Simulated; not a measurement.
# Mo: tetragonal deformation path

Method: DFT LDA, scalar-relativistic, plane waves, PAW. Cutoff 420 eV, Γ-centred 22×22×22 k-points, Gaussian smearing of 0.15 eV. No spin polarisation. Energies are free energies at this smearing, counted from the undisturbed cell; pressure is positive in compression.

Reference structure (as given, not relaxed at this level; it stands at -16.5 GPa; this fcc form isn't the usual structure):

```
Mo
1.0
     0.00000    2.01500    2.01500
     2.01500    0.00000    2.01500
     2.01500    2.01500    0.00000
Mo
1
Direct
  0.00000 0.00000 0.00000
```

At fixed volume and fractional coordinates, lengths along (0.000, 0.000, 1.000) are scaled against those across it; ρ is that ratio over its starting value. The cell is metallic on the mesh throughout. At ρ = 0.707 the cell becomes cubic (Im-3m), and there the slope of the energy vanishes by symmetry. At -17 GPa the given cell is far from its own equilibrium, so these figures belong to a strongly strained crystal.

Over the sampled range (0.650 to 1.414), is the undisturbed cell the lowest point?

No: the energy is lower at ρ = 0.707, -399.8 in ΔE (meV/atom).

The scan:

```tsv
ρ	ΔE (meV/atom)
0.650	-334.6
0.707	-399.8
0.780	-317.9
0.850	-160.9
0.920	-46.5
1.000	0.0
1.100	-40.3
1.200	-86.7
1.300	-91.1
1.414	12.4
```

Timing: 10 of the runs behind this (LDA single point) needed 1.7 to 6.6 s of wall time each (median 4.6 s), on one thread (processor not recorded). The program was a development build.
